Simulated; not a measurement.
# AgI: response to strain, part 2 of 2

Aim: deform AgI (zz strain of +2 %) and compute stress, forces and field gradients with LAPW, PAW and all-electron datasets made for the crystal.

DFT LDA; a database cell (COD). «Crystal datasets» are all-electron PAW datasets made for this crystal.

## Step 5: Datasets made for this crystal

File input.yaml:

```yaml
crystal:
  lattice:
    - [4.58, 0.0, 0.0]
    - [0.0, 4.58, 0.0]
    - [0.0, 0.0, 6.12]
  atoms:
    - { symbol: Ag, position: [0.0, 0.0, 0.0] }
    - { symbol: Ag, position: [0.5, 0.5, 0.0] }
    - { symbol: I, position: [0.5, 0.0, 0.3] }
    - { symbol: I, position: [0.0, 0.5, 0.7] }
kpoints:
  mp_grid: { grid: [6, 6, 5] }
scf:
  occupations: { method: fermi_dirac, width: 0.02 }
hamiltonian:
  xc: lda
  pseudopotentials: { kind: all_electron, datasets: crystal }
output:
  forces: true
  stress: true
  eigenvalues: true
  efg: { contact_densities: true }
```

On the command line:

```console
dft run input.yaml --threads 1 --pin off --max-ram 4096MiB --backend cpu --events-out ev --progress --plain --runs-dir out
```

The log of the run:

```text
hamiltonian.pseudopotentials.datasets: crystal makes datasets for this crystal and solves the spheres of its atoms anew in each pass: cutoff 240.0 eV, the density's 960.0 eV; for an error of 0.50 meV an atom under PBE, 2.0 meV for the cell; an energy difference from a run of another recipe may be off by several times the error for the cell, under r2SCAN by more, where some 0.1 meV an atom stays at smaller errors; Ag in spheres of 1.376 Å, 11 of its electrons in bands, 8 on its site; I in spheres of 1.376 Å, 7 of its electrons in bands, 10 on its site; only band paths and densities of states list, in semicore columns, the levels of the semicore shells that are solved separately: 4s of Ag, 4p of Ag, 4d of I
Ag, I: output.efg is read without spin–orbit coupling, which moves field gradients at and beside such atoms by some per cent and up to a factor of two; PAW files take it under magnetization.noncollinear and magnetization.spin_orbit
Engine: dft
Pseudopotentials: kind: all_electron
Pseudopotential: Ag, paw, valence charge 19, recommended cutoff 240 eV (normal), Koelling and Harmon's equation, gaussian nucleus
Pseudopotential: I, paw, valence charge 17, recommended cutoff 240 eV (normal), Koelling and Harmon's equation, gaussian nucleus
Functional definition: SPW92
  exchange = slater_x
  correlation = pw_c
Crystal: 4 atoms, lattice volume = 128.376 Å³
Basis set: ecut = 240 eV, 1067 PW (Γ)
Bands: 22, of which v1, the nominal top of the filled ones, is band 18 counted from 1 (17 counted from 0)
Symmetry: 16 space group operations
Space group: P4/nmm (ITA 129), of the structure as read, at distance tolerance 5.0e-5 Å
k-points: 30 of 180
Non-local potential: Ag, projectors of the file, l = 0: 1, l = 1: 1, l = 2: 2
Non-local potential: I, projectors of the file, l = 0: 1, l = 1: 1
PAW form: soft (Blöchl's): semilocal exchange-correlation on the pseudo side does not see the compensation charge
PAW one-centre angular grid: Ag, 590 points (default); XC on its mesh's 1875 points in the sphere
PAW one-centre angular grid: I, 110 points (default); XC on its mesh's 1859 points in the sphere
Initial density: superposition of atomic densities (neutral atoms: chi_scale 0, normalization atom)
Initial wavefunctions: pseudopotential atomic-orbital guess
Functional: x = slater, c = lda
iter 1 solved again at ethr=3.90e-3 eV; its pass at ethr=1.00e-1 eV (dr2=1.41e0 eV) is discarded
SCF iter   1: F=—  HF=-676018.830556 eV  |F-HF|=—  |Δ(HF+E_count)|=         —  Δρ=2.57e-2  dr2=1.22e0  ethr=3.90e-3  ⟨swp⟩=4.2  Hψ=3541  notcnv=0
preconditioner: auto → Resta (q_TF=auto, 2.207 Å⁻¹)  ε∞=7.8  [insulator: Δε(μ)=0.912 eV  Ē_g=7.527 eV  σ=0.020 eV  W_gap=1.00  n_scr=28 (ndim 8)  ℏωp=19.7 eV  f_vac=0.012  D(μ)=0.00/eV (n_scr^D=0)  ε∞_Penn≈7.8]
SCF iter   2: F=—  HF=-676018.524706 eV  |F-HF|=—  |Δ(HF+E_count)|=   3.06e-1  Δρ=8.37e-3  dr2=1.27e-1  ethr=3.39e-3  ⟨swp⟩=3.0  Hψ=1408  notcnv=0
SCF iter   3: F=—  HF=-676018.455648 eV  |F-HF|=—  |Δ(HF+E_count)|=   6.91e-2  Δρ=3.50e-3  dr2=2.04e-2  ethr=3.53e-4  ⟨swp⟩=3.6  Hψ=1731  notcnv=0  defer=10
SCF iter   4: F=—  HF=-676018.456096 eV  |F-HF|=—  |Δ(HF+E_count)|=   4.48e-4  Δρ=2.43e-3  dr2=6.55e-3  ethr=5.68e-5  ⟨swp⟩=3.4  Hψ=1859  notcnv=0  defer=6
SCF iter   5: F=—  HF=-676018.456958 eV  |F-HF|=—  |Δ(HF+E_count)|=   8.62e-4  Δρ=1.12e-3  dr2=1.44e-3  ethr=1.82e-5  ⟨swp⟩=2.2  Hψ=1309  notcnv=0  defer=5
iter 6 solved again at ethr=3.27e-7 eV; its pass at ethr=4.01e-6 eV (dr2=1.18e-4 eV) is discarded
SCF iter   6: F=—  HF=-676018.456733 eV  |F-HF|=—  |Δ(HF+E_count)|=   2.25e-4  Δρ=3.03e-4  dr2=1.17e-4  ethr=3.27e-7  ⟨swp⟩=2.1  Hψ=2981  notcnv=0  defer=4
SCF iter   7: F=—  HF=-676018.456774 eV  |F-HF|=—  |Δ(HF+E_count)|=   4.08e-5  Δρ=9.62e-5  dr2=1.23e-5  ethr=3.25e-7  ⟨swp⟩=2.1  Hψ=1207  notcnv=0  defer=2
SCF iter   8: F=—  HF=-676018.456772 eV  |F-HF|=—  |Δ(HF+E_count)|=   1.20e-6  Δρ=2.41e-5  dr2=1.01e-6  ethr=3.40e-8  ⟨swp⟩=3.1  Hψ=1715  notcnv=0  defer=2
SCF iter   9: F=—  HF=-676018.456772 eV  |F-HF|=—  |Δ(HF+E_count)|=   3.84e-8  Δρ=7.83e-6  dr2=1.53e-7  ethr=2.80e-9  ⟨swp⟩=3.1  Hψ=1275  notcnv=0  defer=2
SCF iter  10: F=-676018.456772 eV  HF=-676018.456772 eV  |F-HF|=3.84e-9  |Δ(HF+E_count)|=   1.47e-8  Δρ=2.45e-6  dr2=1.26e-8  ethr=4.25e-10  ⟨swp⟩=3.0  Hψ=1308  notcnv=0  defer=2
SCF 1 converged in 10 iterations: F = -676018.456773 eV  dr2 = 1.26e-8
  Residual-converged pass: ⟨swp⟩=3.1  Hψ=1715  notcnv=0  max |occ|·‖R‖ = 6.4e-6 eV (tolerance 6.7e-6 eV)  dr2=1.24e-8  dr2_onsite=3.84e-9  max |Δocc| = 7.1e-18
SCF converged after 10 iterations
Free energy (F): -676018.456773 eV
Harris-Foulkes:  -676018.456773 eV  (|F-HF|=3.84e-9)
Internal energy: -676018.456773 eV  (E = F + TS)
E sigma→0 (E₀):  -676018.456773 eV
Past the cutoff: the bands carry plane waves up to 1.75 times it, of which those up to 1.5 times it add -0.000344 eV an atom, each by itself; the spheres take 0.000530 eV an atom off the energy for waves past 1.75 times it
By the cutoff:   a pressure is off by up to 0.007 GPa (1.2 times the spheres' own share and the shells' term, over an atom's volume, and 0.004 GPa: a bound that held against runs at twice the plane waves)
Past the cutoffs: a stress includes 0.0009 GPa for waves and charges beyond them, in addition to the slope of what the spheres take
In the spheres:  the bands' charges fall short by 1.2e-6 e at most (sound up to 1e-3), those of shells solved beside the bands by 1.8e-7 e (sound up to 5e-4)
Fermi energy:    9.112800 eV
--- Per-component energies (eV) ---
  The terms above E_closure are by the made datasets' own strengths, without shells solved beside the bands.
--- Forces (eV/Å), atoms counted from 1 ---
  atom   1  Ag    -0.00000000     0.00000000     0.00000000
  atom   2  Ag     0.00000000     0.00000000     0.00000000
  atom   3  I     -0.00000000     0.00000000    -0.81336493
  atom   4  I      0.00000000     0.00000000     0.81336493
  max |Σ_I F_I| component: 1.11e-16 eV/Å
--- Stress (GPa, compression-positive) ---
       -4.725923       0.000000      -0.000000
        0.000000      -4.725923       0.000000
       -0.000000       0.000000      -4.265445
  P = ⅓ Tr σ = -4.5724 GPa (-45.724 kbar)
  It holds what live shells' own plane waves past their cutoff add
--- PAW observables at the nuclei: V_zz in 10²¹ V/m², potentials from the cell's mean, atoms counted from 1 ---
  atom   1  Ag V_zz =    -0.762216   η = 0.0000   by run symmetry: allowed
            electrostatic potential = -7470.246281 V   contact ρ = 944487.700347 e/Å³
  atom   2  Ag V_zz =    -0.762216   η = 0.0000   by run symmetry: allowed
            electrostatic potential = -7470.246281 V   contact ρ = 944487.700347 e/Å³
  atom   3  I  V_zz =   +13.062880   η = 0.0000   by run symmetry: allowed
            electrostatic potential = -8883.892172 V   contact ρ = 1597437.687675 e/Å³
  atom   4  I  V_zz =   +13.062880   η = 0.0000   by run symmetry: allowed
            electrostatic potential = -8883.892172 V   contact ρ = 1597437.687675 e/Å³
--- Band table (eV; the first three rows and the last of 30) ---
  k-point 0: bands = ["-4.1526", "-3.5640", "3.9021", "4.4788", "4.5579", "4.5579", "4.7119", "5.2330", "5.2330", "5.7271", "5.9087", "5.9669", "6.3809", "6.7638", "6.7638", "7.8040", "8.5739", "8.5739", "9.6374", "11.9156"]
  k-point 1: bands = ["-4.1070", "-3.6157", "3.9358", "4.4167", "4.5042", "4.5042", "4.7121", "5.2796", "5.2796", "5.7344", "5.9142", "5.9669", "6.3809", "6.8955", "6.8955", "7.6046", "8.3859", "8.3859", "10.1955", "12.0174"]
  k-point 2: bands = ["-4.0002", "-3.7325", "4.0357", "4.2717", "4.4319", "4.4319", "4.7124", "5.3374", "5.3374", "5.7464", "5.9061", "5.9668", "6.3809", "7.2220", "7.2220", "7.4178", "7.9769", "7.9769", "11.2754", "12.2797"]
  k-point 29: bands = ["-3.6648", "-3.6648", "4.3159", "4.3159", "4.9637", "4.9637", "4.9799", "4.9799", "5.2503", "5.2503", "5.7745", "5.7745", "6.1477", "6.1477", "6.3927", "6.3927", "7.0014", "7.0014", "12.7448", "12.7448"]
```

It took 12 s on 1 thread of Arm Neoverse V1, shared host; peak memory 0.58 GiB.

Result: pressure -4.57 GPa; gap on the k mesh 1.06 eV; largest force 0.813 eV/Å; Vzz Ag1 -0.76 (η = 0.00), I3 13.06 (η = 0.00) (10²¹ V/m²).

## Step 6: Stress and forces compared

Stress (GPa, compression positive):

| method | xx | yy | zz | yz | xz | xy |
| --- | --- | --- | --- | --- | --- | --- |
| LAPW | -4.72 | -4.72 | -4.26 | 0.00 | 0.00 | 0.00 |
| PAW | -4.73 | -4.73 | -4.27 | 0.00 | 0.00 | 0.00 |
| crystal datasets | -4.73 | -4.73 | -4.27 | 0.00 | 0.00 | 0.00 |

Forces (eV/Å):

| atom | LAPW x | LAPW y | LAPW z | PAW x | PAW y | PAW z | crystal datasets x | crystal datasets y | crystal datasets z |
| --- | --- | --- | --- | --- | --- | --- | --- | --- | --- |
| Ag1 | 0.000 | 0.000 | 0.000 | 0.000 | 0.000 | 0.000 | 0.000 | 0.000 | 0.000 |
| Ag2 | 0.000 | 0.000 | 0.000 | 0.000 | 0.000 | 0.000 | 0.000 | 0.000 | 0.000 |
| I3 | 0.000 | 0.000 | -0.814 | 0.000 | 0.000 | -0.815 | 0.000 | 0.000 | -0.813 |
| I4 | 0.000 | 0.000 | 0.814 | 0.000 | 0.000 | 0.815 | 0.000 | 0.000 | 0.813 |

```
          method  pressure (GPa)  gap on the k mesh (eV)  largest force (eV/Å)  Vzz Ag1 (10²¹ V/m²)  Vzz I3 (10²¹ V/m²)  SCF cycles, by the record's count
            LAPW           -4.57                    1.06                 0.814                    –                   –                                  9
             PAW           -4.58                    1.06                 0.815                -0.77               12.89                                  7
crystal datasets           -4.57                    1.06                 0.813                -0.76               13.06                                 10
```

## Step 7: Outcome

The summary covers parts 1 to 2.

| quantity | value |
| --- | --- |
| pressure | LAPW -4.57, PAW -4.58, crystal datasets -4.57 GPa |
| largest shear or deviatoric stress (LAPW) | 0.31 GPa |

The largest part of the stress beyond the pressure is 0.31 GPa in size, in the zz component; the atoms are carried along and not relaxed. No run of the undeformed cell stands beside it, so pressure and stress hold what the given cell had before the change, as far as its symmetry allows. PAW: stress within 0.02 GPa of LAPW, forces within 2 meV/Å. Crystal datasets: stress within 0.01 GPa of LAPW, forces within 1 meV/Å. Spin-orbit coupling is left out, though the cell holds I; in elements this heavy it can shift bands and gaps by tenths of an eV.

The gaps are Kohn-Sham values of a semilocal functional, not quasiparticle or optical gaps. Such gaps usually fall short of the measured ones; spin-orbit coupling, left out here, narrows gaps with I, so the two errors partly cancel.
